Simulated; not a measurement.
# ZrS: the cost of one run

Method: DFT LDA, scalar-relativistic, plane waves, PAW.

The COD entry's cell or inner coordinates are ideal or old and differ from later refinements, so a difference from it is no clean test against experiment.

4 further runs of the same task are left out: 4 set aside as unsound or not needed.

### Step 1. The structure to begin with

Symmetry: Fm-3m, No. 225, cubic system. Conventional cell: a = 5.134 Å, b = 5.134 Å, c = 5.134 Å, α = 90.00°, β = 90.00°, γ = 90.00°. Zr (site symmetry m-3m) has 6 S at 2.57 Å as nearest neighbours. Around S (site symmetry m-3m) lie 6 Zr at 2.57 Å.

Structure file:

```cif
data_structure
_symmetry_space_group_name_H-M 'Fm-3m'
_symmetry_Int_Tables_number 225
_cell_length_a 5.1343
_cell_length_b 5.1343
_cell_length_c 5.1343
_cell_angle_alpha 90.000
_cell_angle_beta 90.000
_cell_angle_gamma 90.000
_cell_volume 135.34
loop_
_atom_site_label
_atom_site_type_symbol
_atom_site_symmetry_multiplicity
_atom_site_Wyckoff_symbol
_atom_site_fract_x
_atom_site_fract_y
_atom_site_fract_z
_atom_site_occupancy
Zr1 Zr 4 a 0.00000 0.00000 0.00000 1
S1 S 4 b 0.50000 0.00000 0.00000 1
```

This cell was relaxed beforehand with the same method: volume 16.92 Å³/atom, gap on the mesh none (metal).

### Step 3. The grid

The energy is mapped over two normal modes frozen in (zone-centre modes of the cell shown).

The axes are (1) amplitude of mode 4 (269 cm⁻¹), largest displacement: 7 values from −0.161 Å; (2) amplitude of mode 5 (269 cm⁻¹), largest displacement: 7 values from −0.161 Å.

Nothing else is relaxed (the cell and all other modes fixed). Energies count from the relaxed high-symmetry cell. Points are written as (first, second).

The patterns, per unit of each coordinate (Å):

```
atom      x1     y1     z1     x2      y2     z2
 Zr1  -0.351  0.000  0.000  0.000  -0.351  0.000
  S2   1.000  0.000  0.000  0.000   1.000  0.000
```

(The set-up runs are not shown.)

### Step 4. Point (−0.161 Å, −0.054 Å)

File input.yaml:

```yaml
crystal:
  lattice:
    - [0.0, 2.567144725, 2.567144725]
    - [2.567144725, 0.0, 2.567144725]
    - [2.567144725, 2.567144725, 0.0]
  atoms:
    - { symbol: Zr, position: [-0.0073447758, 0.0073447758, 0.0146963966] }
    - { symbol: S, position: [0.5208987049, 0.4791012951, 0.4581831133] }
basis:
  ecutwfc: 420
kpoints:
  mp_grid: { grid: [16, 16, 16] }
hamiltonian:
  xc: lda
  pseudopotentials: { kind: paw, paw: { folder: soft_1 } }
scf:
  occupations: { method: gaussian, width: 0.15 }
output:
  forces: true
  stress: true
  eigenvalues: true
```

Started as:

```console
> dft run input.yaml --threads 1 --pin off --max-ram 2048MiB --backend cpu --events-out ev --progress --plain --runs-dir out
```

**Question.** How long does this run take on 1 thread of Arm Neoverse N1, shared host, and how much memory does it need?

About 1.8 min, with a peak of 0.9 GiB.
